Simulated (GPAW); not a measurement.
# Fe2O3 (Hematite) (R-3c) in GPAW: further runs, part 4 of 4

GPAW 26.7.0.

**6. Single point, PBE+U, collinear spin, ferromagnetic start**

run.py reads:

```python
import spglib
from ase import Atoms
from ase.dft.bandgap import bandgap
from ase.io import read, write
from ase.units import GPa
from gpaw import GPAW, PW

atoms = read('Fe2O3.cif')
cell, positions, numbers = spglib.find_primitive(
    (atoms.cell[:], atoms.get_scaled_positions(), atoms.numbers), symprec=1e-4)
atoms = Atoms(numbers, cell=cell, scaled_positions=positions, pbc=True)
atoms.set_initial_magnetic_moments([3.0, 3.0, 3.0, 3.0, 0.0, 0.0, 0.0, 0.0, 0.0, 0.0])

calc = GPAW(mode=PW(600),
            xc='PBE',
            kpts={'size': (3, 3, 3), 'gamma': True},
            occupations={'name': 'fermi-dirac', 'width': 0.01},
            setups={'Fe': ':d,5.0'},
            nbands=63,
            convergence={'density': 1e-05, 'energy': 1e-05},
            maxiter=150,
            txt='gpaw.txt')
atoms.calc = calc
energy = atoms.get_potential_energy()
forces = atoms.get_forces()
stress = atoms.get_stress()
calc.write('gs.gpw')
write('result.traj', atoms)
print(f'Energy: {energy:.6f} eV')
print('Forces (eV/A):')
print(forces.round(4))
print('Stress (GPa):', (stress / GPa).round(3))
print('Moments:', calc.get_magnetic_moments().round(3))
print('Fermi level:', round(calc.get_fermi_level(), 4), 'eV')
print(f'Gap: {bandgap(calc)[0]:.4f} eV, direct: {bandgap(calc, direct=True)[0]:.4f} eV')
```

Fe2O3.cif reads:

```cif
data_Fe2O3
_cell_length_a 5.03800000
_cell_length_b 5.03800000
_cell_length_c 13.77200000
_cell_angle_alpha 90.00000000
_cell_angle_beta 90.00000000
_cell_angle_gamma 120.00000000
_space_group_name_H-M_alt 'R-3c'
_space_group_name_Hall '-R 3 2"c'
_space_group_IT_number 167
loop_
_space_group_symop_operation_xyz
'x,y,z'
'-x,-y,-z'
'-y,x-y,z'
'y,-x+y,-z'
'-x+y,-x,z'
'x-y,x,-z'
'y,x,-z+1/2'
'-y,-x,z+1/2'
'x-y,-y,-z+1/2'
'-x+y,y,z+1/2'
'-x,-x+y,-z+1/2'
'x,x-y,z+1/2'
'x+2/3,y+1/3,z+1/3'
'-x+2/3,-y+1/3,-z+1/3'
'-y+2/3,x-y+1/3,z+1/3'
'y+2/3,-x+y+1/3,-z+1/3'
'-x+y+2/3,-x+1/3,z+1/3'
'x-y+2/3,x+1/3,-z+1/3'
'y+2/3,x+1/3,-z+5/6'
'-y+2/3,-x+1/3,z+5/6'
'x-y+2/3,-y+1/3,-z+5/6'
'-x+y+2/3,y+1/3,z+5/6'
'-x+2/3,-x+y+1/3,-z+5/6'
'x+2/3,x-y+1/3,z+5/6'
'x+1/3,y+2/3,z+2/3'
'-x+1/3,-y+2/3,-z+2/3'
'-y+1/3,x-y+2/3,z+2/3'
'y+1/3,-x+y+2/3,-z+2/3'
'-x+y+1/3,-x+2/3,z+2/3'
'x-y+1/3,x+2/3,-z+2/3'
'y+1/3,x+2/3,-z+1/6'
'-y+1/3,-x+2/3,z+1/6'
'x-y+1/3,-y+2/3,-z+1/6'
'-x+y+1/3,y+2/3,z+1/6'
'-x+1/3,-x+y+2/3,-z+1/6'
'x+1/3,x-y+2/3,z+1/6'
loop_
_atom_site_label
_atom_site_type_symbol
_atom_site_symmetry_multiplicity
_atom_site_Wyckoff_symbol
_atom_site_fract_x
_atom_site_fract_y
_atom_site_fract_z
_atom_site_occupancy
Fe1 Fe 12 c 0.6666666667 0.3333333333 0.1886333333 1
O1 O 18 e 0.6392333333 0.9725666667 0.4166666667 1
```

Potentials or basis: GPAW PAW data sets (gpaw-data 1.2.1), pw.

Launch:

```console
$ OMP_NUM_THREADS=1 python run.py
```

gpaw.txt:

```text
__  _  _
 | _ |_)|_||  |
 |__||  | ||/\| - 26.7.0

Input parameters:
  mode=PW(ecut=600.0),
  convergence={'density': 1e-05, 'energy': 1e-05},
  kpts=MonkhorstPack(size=(3, 3, 3), gamma=True),
  maxiter=150,
  nbands=63,
  occupations=Occupations(name='fermi-dirac', width=0.01),
  setups={'Fe': ':d,5.0'},
  xc=XC(name='PBE')

Diagonalizing LCAO Hamiltonian
Converting LCAO to pw mode

            Fe

          O Fe
                O
         O
               O
        O
            FeO

            Fe

Atoms  # Å, Bohr magnetons
|   | symbol |         x |         y |         z |    initial magnetic moments |
|---|--------|-----------|-----------|-----------|-----------------------------|
| 0 |     Fe | -0.000000 | -0.000000 | 11.779192 | ( 0.0000,  0.0000,  3.0000) |
| 1 |     Fe | -0.000000 | -0.000000 |  1.992808 | ( 0.0000,  0.0000,  3.0000) |
| 2 |     Fe |  0.000000 |  0.000000 |  8.878808 | ( 0.0000,  0.0000,  3.0000) |
| 3 |     Fe | -0.000000 |  0.000000 |  4.893192 | ( 0.0000,  0.0000,  3.0000) |
| 4 |      O | -1.748438 | -0.119693 |  5.738333 | ( 0.0000,  0.0000,  0.0000) |
| 5 |      O |  1.748438 |  0.119693 |  8.033667 | ( 0.0000,  0.0000,  0.0000) |
| 6 |      O |  0.977876 | -1.454345 |  5.738333 | ( 0.0000,  0.0000,  0.0000) |
| 7 |      O | -0.977876 |  1.454345 |  8.033667 | ( 0.0000,  0.0000,  0.0000) |
| 8 |      O |  0.770562 |  1.574038 |  5.738333 | ( 0.0000,  0.0000,  0.0000) |
| 9 |      O | -0.770562 | -1.574038 |  8.033667 | ( 0.0000,  0.0000,  0.0000) |

Unit cell  # Å
| periodic |         x |         y |        z |  lengths |    angles |
|----------|-----------|-----------|----------|----------|-----------|
|      yes |  2.519000 |  1.454345 | 4.590667 | 5.434584 | 55.228050 |
|      yes | -2.519000 |  1.454345 | 4.590667 | 5.434584 | 55.228050 |
|      yes |  0.000000 | -2.908691 | 4.590667 | 5.434584 | 55.228050 |

Number of symmetries: 6
Symmetry operations  # r_c * U_cc + t_c -> r_c
|   | kind |            matrix            |
|---|------|------------------------------|
| 0 |  E   |  1, 0, 0,  0, 1, 0,  0, 0, 1 |
| 1 |  C3  |  0, 1, 0,  0, 0, 1,  1, 0, 0 |
| 2 |  C3  |  0, 0, 1,  1, 0, 0,  0, 1, 0 |
| 3 |  S6  |  0, 0,-1, -1, 0, 0,  0,-1, 0 |
| 4 |  S6  |  0,-1, 0,  0, 0,-1, -1, 0, 0 |
| 5 |  i   | -1, 0, 0,  0,-1, 0,  0, 0,-1 |

[... 126 lines left out ...]
|iter:   1| |  -77.914002 | -0.02 |       | +12.0075|
|iter:   2| |  -75.164270 | -1.41 | -0.55 | +12.4072|
|iter:   3| |  -73.057006 | -0.35 | -0.59 | +16.9381|
|iter:   4| |  -73.958727 | -1.88 | -1.12 | +18.6276|
|iter:   5| |  -74.048504 | -1.89 | -1.32 | +19.9372|
|iter:   6| |  -74.053898 | -3.43 | -2.27 | +20.0304|
|iter:   7| |  -74.054708 | -4.42 | -2.71 | +20.0048|
|iter:   8| |  -74.054700 | -5.33 | -3.32 | +20.0019|
|iter:   9| |  -74.054712c| -6.17 | -3.60 | +20.0002|
|iter:  10| |  -74.054717c| -6.56 | -3.82 | +19.9997|
|iter:  11| |  -74.054717c| -7.58c| -4.49 | +19.9998|
|iter:  12| |  -74.054717c| -8.06c| -5.10c| +19.9999|

Converged in 12 steps
Energy contributions relative to reference atoms: (reference = -150722.932207)

Energy contributions:
  Kinetic:         117.201768
  Coulomb:        -101.014246
  Zero:              1.026091
  External:          0.000000
  Xc:              -91.268330
  Entropy:          -0.000000
  Spinorbit:         0.000000
  ----------------------------
  Free energy:     -74.054717
  Extrapolated:    -74.054717

dipole moment: (-0.000000, -0.000000, -0.000262)  # |e|*Ang

Total magnetic moment: (0.000000, 0.000000, 19.999936)

Local magnetic moments
|        x |        y |        z |
|----------|----------|----------|
| 0.000000 | 0.000000 | 4.298861 |  # Fe   0
| 0.000000 | 0.000000 | 4.298861 |  # Fe   1
| 0.000000 | 0.000000 | 4.298865 |  # Fe   2
| 0.000000 | 0.000000 | 4.298865 |  # Fe   3
| 0.000000 | 0.000000 | 0.259111 |  # O    4
| 0.000000 | 0.000000 | 0.259111 |  # O    5
| 0.000000 | 0.000000 | 0.259111 |  # O    6
| 0.000000 | 0.000000 | 0.259111 |  # O    7
| 0.000000 | 0.000000 | 0.259111 |  # O    8
| 0.000000 | 0.000000 | 0.259111 |  # O    9

Fermi level: 6.929
Eigenvalues  # (at kpt = [0.000, 0.000, 0.000])
| band index |      eig [eV] | occ [0-1] |      eig [eV] | occ [0-1] |
|------------|---------------|-----------|---------------|-----------|
|          0 |       -12.610 |     1.000 |       -12.007 |     1.000 |
|        ... |               |           |               |           |
|         26 |         1.284 |     1.000 |         8.569 |     0.000 |
|         27 |         1.446 |     1.000 |         8.907 |     0.000 |
|         28 |         1.938 |     1.000 |         8.910 |     0.000 |
|         29 |         1.938 |     1.000 |         9.079 |     0.000 |
|         30 |         2.579 |     1.000 |         9.080 |     0.000 |
|         31 |         3.137 |     1.000 |         9.173 |     0.000 |
[... 8 lines left out ...]
|         40 |         5.974 |     1.000 |        10.748 |     0.000 |
|         41 |         5.974 |     1.000 |        10.748 |     0.000 |
|        ... |               |           |               |           |
|         62 |        24.105 |     0.000 |        25.911 |     0.000 |

Gap: 1.658 eV
Transition (v -> c):
  (s=0, k=0, n=43, [0.00, 0.00, 0.00]) -> (s=1, k=1, n=24, [0.33, 0.00, -0.33])
Direct/indirect transitions are different
Direct gap: 1.896 eV
Transition at: (s=0->1, k=1, n=43, [0.33, 0.00, -0.33])

Forces  # eV/Ang
|        x |        y |        z |
|----------|----------|----------|
| -0.00000 |  0.00000 | -0.46334 |  # Fe   0
|  0.00000 |  0.00000 |  0.46334 |  # Fe   1
|  0.00000 |  0.00000 |  0.46314 |  # Fe   2
| -0.00000 |  0.00000 | -0.46314 |  # Fe   3
| -0.16098 | -0.27874 |  0.00006 |  # O    4
|  0.16098 |  0.27874 | -0.00006 |  # O    5
|  0.32189 | -0.00004 |  0.00006 |  # O    6
| -0.32189 |  0.00004 | -0.00006 |  # O    7
| -0.16091 |  0.27878 |  0.00006 |  # O    8
|  0.16091 | -0.27878 | -0.00006 |  # O    9

Stress tensor  # eV/Ang^3
|         x |         y |         z |
|-----------|-----------|-----------|
| -0.072057 | -0.000000 |  0.000000 |
|  0.000000 | -0.072057 | -0.000000 |
|  0.000000 | -0.000000 | -0.035707 |

# Writing to gs.gpw (mode='')
```

It took 76 s on 1 thread of Arm Neoverse V1, shared host; peak memory 0.28 GiB.

What came out:

```yaml
Free_energy: -74.0547 eV
Pressure: 9.6 GPa
Largest_force: 0.463 eV/Å
Band_gap_on_the_k_mesh: 1.66 eV, indirect (least direct gap 1.90 eV)
Net_moment: 20.00 μB per cell
Site_moments: Fe +4.30; O +0.26 μB
```

Forces on the atoms (eV/Å):
```
Fe   0.000  0.000 -0.463
Fe   0.000  0.000  0.463
Fe   0.000  0.000  0.463
Fe   0.000  0.000 -0.463
O   -0.161 -0.279  0.000
O    0.161  0.279  0.000
O    0.322  0.000  0.000
O   -0.322  0.000  0.000
O   -0.161  0.279  0.000
O    0.161 -0.279  0.000
```

Stress tensor (GPa, compression positive):
```
11.54  0.00  0.00
 0.00 11.54  0.00
 0.00  0.00  5.72
```

Caveat: the k mesh is coarse (spacing up to 0.50 Å⁻¹), so the values aren't converged; the cutoff is short for stress and forces, so pressures can be off by a GPa or more; an odd mesh through Γ misses points on the zone boundary, where band edges often lie; only a ferromagnetic start was run, and an antiferromagnetic order may lie lower in energy. The state reached can hang on the start; a lower one may exist.

**7. Summary**

| task | level | potentials or basis | spin | U | cutoff (eV) | smearing | kernel | eta | response ecut | domega0 | response k mesh | gap on the mesh (eV) | moment (μB) |
| --- | --- | --- | --- | --- | --- | --- | --- | --- | --- | --- | --- | --- | --- |
| energy-loss spectrum | BLYP | PAW data sets generated in the run's folder for this functional, pw | collinear, antiferromagnetic start | - | 550 | fermi-dirac 0.05 eV | RPA | 0.3 eV | 70 eV | 0.1 eV | 3 × 3 × 3 | none | 0.00 |
| optical spectrum | PBE+U | GPAW PAW data sets (gpaw-data 1.2.1), pw | collinear, ferromagnetic start | Fe d U = 7 eV | 550 | fermi-dirac 0.001 eV | RPA | 0.15 eV | 40 eV | 0.05 eV | 4 × 4 × 4 | 2.51 | 20.00 |
| single point | PBE+U | GPAW PAW data sets (gpaw-data 1.2.1), pw | collinear, ferromagnetic start | Fe d U = 5 eV | 600 | fermi-dirac 0.01 eV | - | - | - | - | - | 1.66 | 20.00 |

Alike in all rows: cell as given; k mesh 3 × 3 × 3; the mesh is coarse, so values aren't converged.

Caveats: some runs use coarse meshes; the highest transitions drop out of the frequency grid (some runs); the Lanczos chain is short for so many electrons, so humps in the spectrum may be artefacts (some runs); semilocal functionals often make such compounds metallic where correlation or magnetic order opens a gap, which also shifts bond lengths (some runs); the long-wavelength limit can be off by several per cent where d states take part (some runs); response on these states lacks terms of the Hamiltonian (some runs); spectra need much finer meshes, so this one isn't converged (some runs); independent-particle spectra lack excitons (some runs).

Total energies depend on the potentials used, so only differences within one code and one set of settings carry meaning.
